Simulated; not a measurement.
## Relaxing platinum (fcc)

All numbers below come from DFT, LDA (PW92), plane waves (420 eV) with PAW, scalar-relativistic. The PAW files were generated under PBE, with cores re-solved for the functional.

k-point mesh 14×14×14, Fermi-Dirac smearing 0.05 eV, starting moments 1.00 μB. Cell and atoms relax.

Starting structure:

```yaml
crystal:
  lattice:
    - [0.0, 1.96155, 1.96155]
    - [1.96155, 0.0, 1.96155]
    - [1.96155, 1.96155, 0.0]
  atoms:
    - { symbol: Pt, position: [0.0, 0.0, 0.0], spin: 1.0 }
hamiltonian:
  xc: lda
  pseudopotentials:
    kind: paw
    paw:
      Pt: "pseudopotentials/Pt.paw"
basis:
  ecutwfc: 420
  fft_grid_basis: typed
kpoints:
  mp_grid: { grid: [14, 14, 14], shift: [0, 0, 0] }
magnetization:
  spin_polarized: true
scf:
  occupations: { method: fermi_dirac, width: 0.05 }
relax:
  max_steps: 60
  f_tol: 0.01
  cell: {}
```

Problem. What cell does the relaxation end in?

Solution. Fm-3m with a = 3.893 Å; 14.75 Å³ per atom against 15.09 at the start (-2.3 %).

Problem. How much energy does the relaxation gain?

Solution. 7.1 meV per atom.

Problem. Which magnetic state does it end in?

Solution. non-magnetic.

Time and hardware: a run of the calculation behind this took 4.4 s of wall time on 4 threads (processor not recorded). The program was a development build.
